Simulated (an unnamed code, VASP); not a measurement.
**One calculation of BaO2, two programs**

```xyz
3
Lattice="-1.8414 1.8414 3.6116 1.8414 -1.8414 3.6116 1.8414 1.8414 -3.6116" Properties=species:S:1:pos:R:3 pbc="T T T"
Ba    0.0000    0.0000    0.0000
O     0.0000    0.0000    2.8221
O     0.0000    0.0000    4.4012
```

Alike in both runs: task single point; functional PBE; k mesh 12 × 12 × 12; occupations gaussian, width 0.05 eV; no spin polarisation.

|  | VASP | unnamed code |
| --- | --- | --- |
| version | VASP 6.6.1 | unnamed code |
| potentials or method | VASP PAW PBE potentials, release 64 (Ba_sv, O) | scalar-relativistic, plane waves, PAW |
| plane-wave cutoff (eV) | 520 | 420 |
| valence electrons in the cell | 22 | 22 |

The unnamed code gave:

```
gap on the k mesh at the Fermi level (eV)       : 2.68
least direct gap on the mesh (eV)               : 2.88
pressure (GPa)                                  : 2.9
largest component of the traceless stress (GPa) : 10.10
rms of the force components (eV/Å)              : 0.665
```

**Question.** Which values does VASP return?

**Answer.** gap on the k mesh at the Fermi level (eV): 2.63; least direct gap on the mesh (eV): 2.77; pressure (GPa): 5.1; largest component of the traceless stress (GPa): 10.65; rms of the force components (eV/Å): 0.579.

Atom by atom the forces differ by 0.087 eV/Å (rms over components). With one functional, cell and mesh, what is left measures potentials, basis and numerics.

Caveats: spin-orbit coupling is left out, which moves the levels of the heavy elements; forces of over 1 eV/Å show positions far from the minimum, so gaps and moduli don't describe the material at rest. Expect the measured gap to be larger: semilocal functionals such as PBE lack the derivative discontinuity. A k mesh can miss the band edges.
